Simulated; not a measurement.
# Structures of VIr: which is lowest?

Plane-wave DFT with scalar-relativistic PAW potentials, cutoff 420 eV, Γ-centred meshes chosen by cell and gap, Gaussian smearing with energies taken to zero width. Every cell was relaxed (cell and atoms) in a run of its own, within the symmetry of its start. Functional: PBEsol.

Relaxed structures (starts from databases or built by putting these elements on another compound's sites):
A. P4/mmm, 2 atoms in the computed cell, a = 2.720 Å, c = 3.634 Å; sites (symmetry × multiplicity) V 4/mmm × 1, Ir 4/mmm × 1; start: database
B. Cmmm, 4 atoms in the computed cell, a = 5.763 Å, b = 6.674 Å, c = 2.780 Å; sites (symmetry × multiplicity) V 2mm × 4, Ir m2m × 4; start: database

**Question.** Rank them by energy. Could pressure change the order?

**Answer.**
| structure | group | E − E(lowest) (meV/atom) | V (Å³/atom) | gap on mesh (eV) |
| --- | --- | --- | --- | --- |
| B | Cmmm | 0.0 | 13.37 | 0.00 |
| A | P4/mmm | 26.4 | 13.44 | 0.00 |

B is lowest, 26 meV/atom under A. The lowest is also the densest of these, so pressure wouldn't bring one of the others in at first order. Other structures may lie lower than all of these, and vibrations aren't counted.

Spin-orbit coupling is left out, which matters for the bands of heavy elements.

Of two timed runs behind this (PBEsol cell relaxation; inputs of 2 to 4 atoms), the shorter needed 81 s of wall time and the longer 2.4 min, on one thread (processor not recorded). The program was a development build.
